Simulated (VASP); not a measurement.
A run of VASP 6.6.1:

File run.py:

```python
from ase.calculators.vasp import Vasp
from ase.dft.bandgap import bandgap
from ase.spacegroup import crystal

atoms = crystal(
    ['Bi', 'Se'],
    basis=[[0.0, 0.0, 0.0], [0.5, 0.0, 0.0]],
    spacegroup=225,
    setting=1,
    cellpar=[5.99, 5.99, 5.99, 90.0, 90.0, 90.0],
    primitive_cell=True,
)
calc = Vasp(
    directory='calc',
    xc='rpbe',
    pp='PBE',
    setups='recommended',
    prec='Accurate',
    encut=520,
    ediff=1e-07,
    ismear=0,
    sigma=0.1,
    lreal=False,
    lasph=True,
    nelm=80,
    algo='Normal',
    isif=2,
    lwave=False,
    lcharg=False,
    ivdw=11,
    kpts=[8, 8, 8],
    gamma=True,
    nbands=18,
)
atoms.calc = calc

print('energy (eV):', atoms.get_potential_energy())
print('free energy (eV):', atoms.get_potential_energy(force_consistent=True))
print('forces (eV/A):')
print(atoms.get_forces())
print('stress (eV/A^3, Voigt):', atoms.get_stress())
print('Fermi level (eV):', calc.get_fermi_level())
gap, top, bottom = bandgap(calc)
print('band gap (eV):', gap, 'from (spin, k, band)', top, 'to', bottom)
```

Potentials or basis: VASP PAW PBE potentials, release 64 (Bi_d, Se).

Launch:

```sh
$ python run.py
```

Hardware: 1 thread of Intel(R) Xeon(R) Platinum 8559C (Emerald Rapids), with other jobs on the host.

Question: How long does it take, and how much memory?

Answer: It took 28 s on 1 thread of Intel(R) Xeon(R) Platinum 8559C (Emerald Rapids), on a shared host, peak memory 0.19 GiB. Counts: scf iterations 14, k points 29.
